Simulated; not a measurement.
# GeAs: the cost of one run

Computed with an electronic-structure code (DFT PBE, scalar-relativistic, plane waves, PAW, unless a step's input says otherwise).

The COD entry's cell or inner coordinates are ideal or old and differ from later refinements, so a difference from it is no clean test against experiment.

4 further runs of the same task are left out: 1 that didn't finish, 3 set aside as unsound or not needed.

**1. The structure to begin with**

Symmetry: F-43m, No. 216, cubic system. Conventional cell: a = 5.507 Å, b = 5.507 Å, c = 5.507 Å, α = 90.00°, β = 90.00°, γ = 90.00°. Around Al (site symmetry -43m) lie 4 P at 2.38 Å. P (site symmetry -43m) is surrounded by 4 Al at 2.38 Å.

Coordinates:

```cif
data_structure
_symmetry_space_group_name_H-M 'P 1'
_symmetry_Int_Tables_number 1
_cell_length_a 3.8939
_cell_length_b 3.8939
_cell_length_c 3.8939
_cell_angle_alpha 60.000
_cell_angle_beta 60.000
_cell_angle_gamma 60.000
_cell_volume 41.75
loop_
_atom_site_label
_atom_site_type_symbol
_atom_site_fract_x
_atom_site_fract_y
_atom_site_fract_z
_atom_site_occupancy
Al1 Al 0.00000 0.00000 0.00000 1
P1 P 0.75000 0.75000 0.75000 1
```

It is the result of an earlier relaxation at this level (volume 20.87 Å³/atom; gap on the mesh: 1.63 eV).

**2. The film's bulk: GeAs**

Relaxed beforehand at this level: -4575.5081 eV/atom, gap on the mesh none (metal).

```
Ge As
1.0
    -1.86636    1.86636    3.01974
     1.86636   -1.86636    3.01974
     1.86636    1.86636   -3.01974
Ge As
1 1
Cartesian
  0.0000 0.0000 -0.0138
  0.0000 0.0000 2.5142
```


**3. The film's bulk on the base's lattice**

The (001) plane of GeAs is fitted to the (100) plane of AlP, a strain of +4.3 % along x and +4.3 % along y; the third vector and the atoms relax.

Contents of input.yaml:

```yaml
crystal:
  lattice:
    - [3.8938964365, 0.0, 0.0]
    - [0.0, 3.8938964365, 0.0]
    - [-1.9469482183, 1.9469482183, 2.8703764044]
  atoms:
    - { symbol: Ge, position: [-0.002287566, 0.002287566, -0.004575132] }
    - { symbol: As, position: [0.416287566, 0.583712434, 0.832575132] }
basis:
  ecutwfc: 420
kpoints:
  mp_grid: { grid: [9, 9, 12] }
hamiltonian:
  xc: pbe
scf:
  occupations: { method: gaussian, width: 0.1 }
output:
  forces: true
  stress: true
  eigenvalues: true
relax:
  adjacent_minimum: "off"
  f_tol: 0.01
  max_steps: 50
  cell: { fix: [a, b, gamma], stress_tol: 0.1 }
```

Launch:

```
$ dft run input.yaml --threads 2 --pin off --max-ram 5120MiB --backend cpu --events-out ev --progress --plain --runs-dir out
```

Q: Estimate wall time and peak memory on 2 threads of Intel Xeon Platinum 8488C (Sapphire Rapids), shared host.

About 37 s, with a peak of 0.7 GiB.
